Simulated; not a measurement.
Ni$_{3}$Ge: random displacements

Computed with an electronic-structure code, DFT PBEsol, scalar-relativistic, plane waves, PAW. Settings: plane waves to 420 eV, k-mesh 14×14×14 (Γ-centred), Gaussian smearing 0.15 eV. No spin polarisation. A magnetic state may lie lower. Energies are free energies at this smearing, counted from the undisturbed cell; pressure is positive in compression.

Reference structure (relaxed at this level; it needn't be the usual structure):

```
Ni Ge
1.0
     3.52491    0.00000    0.00000
     0.00000    3.52491    0.00000
     0.00000    0.00000    3.52491
Ni Ge
3 1
Direct
  0.50000 0.00000 0.50000
  0.00000 0.50000 0.50000
  0.50000 0.50000 0.00000
  0.00000 0.00000 0.00000
```

The atoms are displaced (Å, in the unstrained cell):

```csv
atom,ux,uy,uz
Ni1,-0.087,0.135,0.040
Ni2,-0.051,-0.065,-0.256
Ni3,-0.089,0.136,0.291
Ge4,0.228,-0.207,-0.074
```

Strain (Voigt, engineering shear): (-0.0064, 0.0057, -0.0192, -0.0064, 0.0134, -0.0116).

(1) What are the energy change, the stress and the forces?

Answers

(1) ΔE = 511.7 meV/atom; stress (xx, yy, zz, yz, xz, xy; compression positive) (43.40, 21.68, 25.21, -8.73, -7.02, -8.17) GPa.
```csv
atom,Fx (eV/Å),Fy,Fz
Ni1,1.69,-0.45,0.75
Ni2,-1.42,-0.23,4.07
Ni3,3.48,-2.09,-4.37
Ge4,-3.75,2.77,-0.46
```

Cost: 1 run of about 1.5 core-minutes, on AMD EPYC 9R45 (Zen 5) (shared hosts).